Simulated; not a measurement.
SiS2:

```xyz
6
Lattice="-2.7796 2.7796 4.3370 2.7796 -2.7796 4.3370 2.7796 2.7796 -4.3370" Properties=species:S:1:pos:R:3 pbc="T T T"
S     1.3898    1.5732    3.2527
S     1.5732   -1.3898    5.4212
S     1.2064    4.1694    1.0842
S     1.3898    1.2064   -1.0842
Si    0.0000    0.0000    0.0000
Si    0.0000    2.7796    2.1685
```

The cell comes from a database or a generator and needn't be the stable form of this composition.

Base run:

* Program: an electronic-structure code
* Functional: PBEsol
* Potentials or basis: built-in PAW
* Cutoff: 420 eV
* Density cutoff: 1680 eV
* k mesh: 7 × 7 × 7
* Occupations: fermi-dirac, width 0.05 eV
* Spin: no spin polarisation

Its results: band gap on the k mesh 3.11 eV, indirect (least direct gap 3.22 eV); pressure 0.1 GPa; largest force 0.181 eV/Å.

Task: The run is repeated on the same cell with these changes: functional from PBEsol to r2SCAN; cutoff from 420 eV to 500 eV; density cutoff from 1680 eV to 2000 eV. What comes out?

Result: Band gap on the k mesh 3.59 eV, indirect (least direct gap 3.71 eV); pressure 0.2 GPa; largest force 0.037 eV/Å.

r2SCAN gives the wider gap, since meta-GGAs in the generalised Kohn-Sham scheme recover part of the derivative discontinuity.

Caveats: the PAW data sets come from PBE, with cores solved anew for the run's functional, which leaves a small shift of forces and pressure.

A k mesh can miss the band edges.

Not every run made on this cell is shown here.

Wall time of the runs with 6 atoms in the input: PBEsol band structure, 28 s; r2SCAN band structure, 68 s. They ran on one thread of Intel Xeon at 2.3 GHz. Launch command: `dft run input.yaml --threads 1 --pin off --max-ram 3584MiB --backend cpu --events-out ev --progress --plain --runs-dir out`. The times give a sense of scale, and aren't a controlled comparison. The hosts were shared, and the program was a development build.
